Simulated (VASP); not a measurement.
The system is Sb2Au.

```xyz
3
Lattice="0.0000 3.3280 3.3280 3.3280 0.0000 3.3280 3.3280 3.3280 0.0000" Properties=species:S:1:pos:R:3 pbc="T T T"
Au    0.0188    0.0275    0.0358
Sb    5.0056    5.0351    4.9656
Sb    1.6728    1.6412    1.6879
```

The cell isn't the ideal one: atoms moved at random, drawn with an rms of 0.05 Å.

| Quantity | Value |
| --- | --- |
| Program | VASP 6.6.1 |
| Task | relaxation of the atoms |
| Functional | r2SCAN |
| Potentials or basis | VASP PAW PBE potentials, release 64 (Au, Sb) |
| Cutoff | 520 eV |
| k mesh | 5 × 5 × 5 |
| Occupations | gaussian, width 0.05 eV |
| Spin | no spin polarisation |

At the start: pressure 8.2 GPa; volume 24.57 Å³/atom.

Question: Where does the relaxation end?

Answer: Over 4 steps the energy falls by 4.0 meV/atom; space group Fm-3m (No. 225, to 0.05 Å).

Step by step:
```csv
step,energy change (eV),largest force (eV/Å),pressure (GPa)
1,0.0000,0.2424,8.20
2,-0.0018,0.2294,8.19
3,-0.0111,0.0680,8.12
4,-0.0121,0.0151,8.11
```

Final structure:
```
CELL_PARAMETERS angstrom
0.00000 3.32800 3.32800
3.32800 0.00000 3.32800
3.32800 3.32800 0.00000
ATOMIC_POSITIONS crystal
Au 0.00227 0.00075 0.00260
Sb 0.75172 0.75147 0.75307
Sb 0.25200 0.25178 0.25270
```

Caveat: the PAW data sets were made with another functional, which shifts forces and pressure a little.

Cost: the r2SCAN relaxation behind this (3 atoms in its input) took 15 min on one MPI rank of Intel Xeon Platinum 8259CL (Skylake/Cascade Lake). The host was shared with other jobs.
